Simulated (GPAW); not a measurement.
# CuO (Tenorite) (C2/c) in GPAW: reference runs

Aim: a first look at CuO (Tenorite) with PBE, on the cell as given.

Program: GPAW 26.7.0. These are calculated values, not measurements. Logs are shortened: lines on timing, memory, paths and dates and some standing lists are left out, and cuts for length are marked. The log counts tension as positive stress, the text compression.

**1. Starting point**

Symmetry: C2/c, No. 15, monoclinic system. The conventional cell has a = 4.684 Å, b = 3.423 Å, c = 5.129 Å, α = 90.00°, β = 99.54°, γ = 90.00°. Cu (site symmetry -1) has 4 O at 1.95 to 1.96 Å as nearest neighbours. O (site symmetry 2) is surrounded by 4 Cu at 1.95 to 1.96 Å.

**2. Single point, PBE**

Input file run.py:

```python
from ase import Atoms
from ase.dft.bandgap import bandgap
from ase.io import write
from ase.units import GPa
from gpaw import GPAW, PW

atoms = Atoms(['Cu', 'Cu', 'O', 'O'],
              cell=[[2.34185, -1.7113, 0.0],
                    [2.34185, 1.7113, 0.0],
                    [-0.8500274268, 0.0, 5.0578693947]],
              scaled_positions=[[0.5, 0.0, 0.5],
                                [0.0, 0.5, 0.0],
                                [0.4184, 0.5816, 0.75],
                                [0.5816, 0.4184, 0.25]],
              pbc=True)

calc = GPAW(mode=PW(800),
            xc='PBE',
            kpts={'size': (10, 10, 5), 'gamma': True},
            occupations={'name': 'fermi-dirac', 'width': 0.05},
            nbands=33,
            convergence={'density': 1e-05, 'energy': 1e-05},
            maxiter=150,
            txt='gpaw.txt')
atoms.calc = calc
energy = atoms.get_potential_energy()
forces = atoms.get_forces()
stress = atoms.get_stress()
calc.write('gs.gpw')
write('result.traj', atoms)
print(f'Energy: {energy:.6f} eV')
print('Forces (eV/A):')
print(forces.round(4))
print('Stress (GPa):', (stress / GPa).round(3))
print('Fermi level:', round(calc.get_fermi_level(), 4), 'eV')
print(f'Gap: {bandgap(calc)[0]:.4f} eV, direct: {bandgap(calc, direct=True)[0]:.4f} eV')
```

Potentials or basis: GPAW PAW data sets (gpaw-data 1.2.1), pw.

On the command line:

```sh
> OMP_NUM_THREADS=1 python run.py
```

gpaw.txt:

```text
__  _  _
 | _ |_)|_||  |
 |__||  | ||/\| - 26.7.0

Input parameters:
  mode=PW(ecut=800.0),
  convergence={'density': 1e-05, 'energy': 1e-05},
  kpts=MonkhorstPack(size=(10, 10, 5), gamma=True),
  maxiter=150,
  nbands=33,
  occupations=Occupations(name='fermi-dirac', width=0.05),
  xc=XC(name='PBE')

Diagonalizing LCAO Hamiltonian
Converting LCAO to pw mode

          O

       Cu
           O
         Cu

Atoms  # Å, Bohr magnetons
|   | symbol |        x |         y |        z |    initial magnetic moments |
|---|--------|----------|-----------|----------|-----------------------------|
| 0 |     Cu | 0.745911 | -0.855650 | 2.528935 | ( 0.0000,  0.0000,  0.0000) |
| 1 |     Cu | 1.170925 |  0.855650 | 0.000000 | ( 0.0000,  0.0000,  0.0000) |
| 2 |      O | 1.704329 |  0.279284 | 3.793402 | ( 0.0000,  0.0000,  0.0000) |
| 3 |      O | 2.129343 | -0.279284 | 1.264467 | ( 0.0000,  0.0000,  0.0000) |

Unit cell  # Å
| periodic |         x |         y |        z |  lengths |    angles |
|----------|-----------|-----------|----------|----------|-----------|
|      yes |  2.341850 | -1.711300 | 0.000000 | 2.900484 | 97.690119 |
|      yes |  2.341850 |  1.711300 | 0.000000 | 2.900484 | 97.690119 |
|      yes | -0.850027 |  0.000000 | 5.057869 | 5.128800 | 72.314715 |

Number of symmetries: 2
Symmetry operations  # r_c * U_cc + t_c -> r_c
|   | kind |            matrix            |
|---|------|------------------------------|
| 0 |  E   |  1, 0, 0,  0, 1, 0,  0, 0, 1 |
| 1 |  i   | -1, 0, 0,  0,-1, 0,  0, 0,-1 |

BZ-sampling:
  Number of BZ points: 500
  Number of IBZ points: 252

  Monkhorst-Pack size: [10, 10, 5]
  Monkhorst-Pack shift: [0.05, 0.05, 0.0]

K-points  # in reciprocal-cell coordinates
|     |                                coordinates |     weight |
|-----|--------------------------------------------|------------|
|   0 | (  0.00000000,   0.00000000,   0.00000000) | 0.00200000 |
|   1 | (  0.00000000,   0.00000000,   0.20000000) | 0.00400000 |
|   2 | (  0.00000000,   0.00000000,   0.40000000) | 0.00400000 |
|   3 | (  0.00000000,   0.10000000,  -0.40000000) | 0.00400000 |
|   4 | (  0.00000000,   0.10000000,  -0.20000000) | 0.00400000 |
|   5 | (  0.00000000,   0.10000000,   0.00000000) | 0.00400000 |
|   6 | (  0.00000000,   0.10000000,   0.20000000) | 0.00400000 |
|   7 | (  0.00000000,   0.10000000,   0.40000000) | 0.00400000 |
|   8 | (  0.00000000,   0.20000000,  -0.40000000) | 0.00400000 |
|   9 | (  0.00000000,   0.20000000,  -0.20000000) | 0.00400000 |
| ... |                                            |            |
| 251 | (  0.50000000,   0.50000000,   0.40000000) | 0.00400000 |

Plane wave coefficients: 2099
Cutoff: 800.0 eV

Spin-components: 1 (collinear spins)
Bands:           33
Projectors:      22
Spin-degeneracy: 2
Datatype:        complex128

Parallelization:
  kpt:    1
  domain: 1
  band:   1

Density:
  Valence electrons: 34.0
  Components: 1
  Grid points: [20 20 35]
  Charge: 0.0  # |e|

Potential:
  Grid points: [20 20 35]

species:
  Cu:
    name:    Copper
    Z:       29.0
    valence: 11
    core:    18
    charge:  0.0  # [|e|]
    compensation charges:
      type: gauss
      rc: 0.33  # [Å]
      lmax: 2
    cutoffs:
      filter: 2.06  # [Å]
      core: 2.43  # [Å]
    projectors
    | kind |    occ | energy [eV] | rcut [Å] |
    |------|--------|-------------|----------|
    |   4s |  1.000 |      -4.609 |    1.164 |
    |   4p |  0.000 |      -0.698 |    1.164 |
    |   3d | 10.000 |      -5.039 |    1.058 |
    |    s |        |      22.603 |    1.164 |
    |    p |        |      26.513 |    1.164 |
    |    d |        |      22.172 |    1.058 |

    Using partial waves for Cu as LCAO basis

  O:
    name:    Oxygen
    Z:       8.0
    valence: 6
    core:    2
    charge:  0.0  # [|e|]
    compensation charges:
      type: gauss
      rc: 0.21  # [Å]
      lmax: 2
    cutoffs:
      filter: 1.17  # [Å]
      core: 0.83  # [Å]
    projectors
    | kind |    occ | energy [eV] | rcut [Å] |
    |------|--------|-------------|----------|
    |   2s |  2.000 |     -23.961 |    0.688 |
    |   2p |  4.000 |      -9.029 |    0.598 |
    |    s |        |       3.251 |    0.688 |
    |    p |        |      18.182 |    0.598 |
    |    d |        |       0.000 |    0.619 |

    Using partial waves for O as LCAO basis

Reference energy: -94124.608285  # eV

eigensolver:
  PPCG
  Converge bands: occupied
  niter=2

density mixing:
  MSR1-Mixer
  Pratt-step length: 0.05
  Maximum mixing coefficient: 0.75
  Old densities: 10
  SVD Regularization: 0.005
  Good broyden scale: 1.0
  Trust region scale: 1.0
  Backstep threshold: 4.0
  History deletion threshold: 6.0
  Fourier metric: weight=20.0, sigma=0.015

occupation numbers:
  Fermi-Dirac:
    width: 0.0500  # eV

poisson solver:
  ecut: 6400.0  # eV

xc functional:
  name: PBE with 2 nearest neighbor stencil

convergence criteria:
- Maximum integral of absolute [dens]ity change: 1e-05 electrons / valence electron
- Maximum [total energy] change in last 3 cyles: 1e-05 eV / valence electron
- Maximum integral of absolute [eigenst]ate change: 4e-08 eV^2 / valence electron
maximum number of iterations: 150

SCF iterations
|iter     | |      energy | eigst |  dens |
|---------|-|-------------|-------|-------|
|iter:   1| |  -25.868688 | +0.20 |       |
|iter:   2| |  -23.368724 | -1.83 | -0.89 |
|iter:   3| |  -19.877036 | -1.21 | -0.99 |
|iter:   4| |  -19.830925 | -3.30 | -1.59 |
|iter:   5| |  -20.007728 | -2.79 | -1.73 |
|iter:   6| |  -19.796679 | -2.89 | -1.52 |
|iter:   7| |  -19.792624 | -3.64 | -2.40 |
|iter:   8| |  -19.792419 | -5.22 | -2.80 |
|iter:   9| |  -19.792435c| -5.96 | -3.20 |
|iter:  10| |  -19.792434c| -6.69 | -3.64 |
|iter:  11| |  -19.792433c| -8.06c| -4.43 |
|iter:  12| |  -19.792433c| -8.23c| -5.08c|

Converged in 12 steps
Energy contributions relative to reference atoms: (reference = -94124.608285)

Energy contributions:
  Kinetic:           2.218274
  Coulomb:          -7.469395
  Zero:              0.628706
  External:          0.000000
  Xc:              -15.160404
  Entropy:          -0.019228
  Spinorbit:         0.000000
  ----------------------------
  Free energy:     -19.802047
  Extrapolated:    -19.792433

dipole moment: (-8.311200, -0.000000, -10.965194)  # |e|*Ang

Fermi level: 6.547
Eigenvalues  # (at kpt = [0.000, 0.000, 0.000])
| band index |      eig [eV] | occ [0-2] |
|------------|---------------|-----------|
|          0 |       -13.381 |     2.000 |
|        ... |               |           |
|          8 |         3.469 |     2.000 |
|          9 |         3.560 |     2.000 |
|         10 |         3.869 |     2.000 |
|         11 |         3.916 |     2.000 |
|         12 |         4.148 |     2.000 |
|         13 |         4.314 |     2.000 |
[... 8 lines left out ...]
|         22 |        22.255 |     0.000 |
|         23 |        22.986 |     0.000 |
|        ... |               |           |
|         32 |        30.110 |     0.000 |

No gap
No difference between direct/indirect transitions

Forces  # eV/Ang
|        x |        y |        z |
|----------|----------|----------|
|  0.00000 |  0.00000 |  0.00000 |  # Cu   0
|  0.00000 |  0.00000 |  0.00000 |  # Cu   1
| -0.00001 | -0.17494 | -0.00009 |  # O    2
|  0.00001 |  0.17494 |  0.00009 |  # O    3

Stress tensor  # eV/Ang^3
|         x |         y |         z |
|-----------|-----------|-----------|
| -0.049534 | -0.000000 |  0.009783 |
| -0.000000 | -0.050901 | -0.000000 |
|  0.009783 | -0.000000 | -0.047356 |

# Writing to gs.gpw (mode='')
```

Run time: 5.9 min. Hardware: 1 thread of Arm Neoverse V1, shared host; peak memory 0.55 GiB.

What came out:

* Free energy: -19.8020 eV
* Pressure: 7.9 GPa
* Largest force: 0.175 eV/Å
* Band gap on the k mesh: none (metal or under the smearing width)

Forces on the atoms (eV/Å):
```
Cu   0.000  0.000  0.000
Cu   0.000  0.000  0.000
O    0.000 -0.175  0.000
O    0.000  0.175  0.000
```

Stress tensor (GPa, compression positive):
```
 7.94  0.00 -1.57
 0.00  8.16  0.00
-1.57  0.00  7.59
```

Levels at points of the mesh, in eV from the Fermi level:
| k point | band 13 | band 14 | band 15 | band 16 | band 17 | band 18 | band 19 | band 20 | band 21 | band 22 |
| --- | --- | --- | --- | --- | --- | --- | --- | --- | --- | --- |
| (0.00, 0.00, 0.00) | -2.40 | -2.23 | -2.17 | -1.67 | 0.21 | 0.94 | 1.72 | 6.04 | 8.17 | 13.38 |
| (0.00, 0.50, 0.00) | -2.07 | -1.61 | -1.52 | -1.42 | 0.01 | 0.25 | 4.86 | 6.31 | 6.95 | 11.12 |
| (0.50, 0.00, 0.00) | -2.07 | -1.61 | -1.52 | -1.42 | 0.01 | 0.25 | 4.86 | 6.31 | 6.95 | 11.12 |
| (0.50, 0.50, 0.00) | -2.15 | -2.14 | -1.67 | -1.23 | -0.67 | 1.07 | 3.34 | 7.10 | 8.51 | 10.03 |

Caveat: with this Cu data set, volumes or pressures lay over 1.5 % or 2 GPa off other programs in two to four cells of ten; the run has no spin polarisation; semilocal functionals often make such compounds metallic where correlation or magnetic order opens a gap, which also shifts bond lengths.
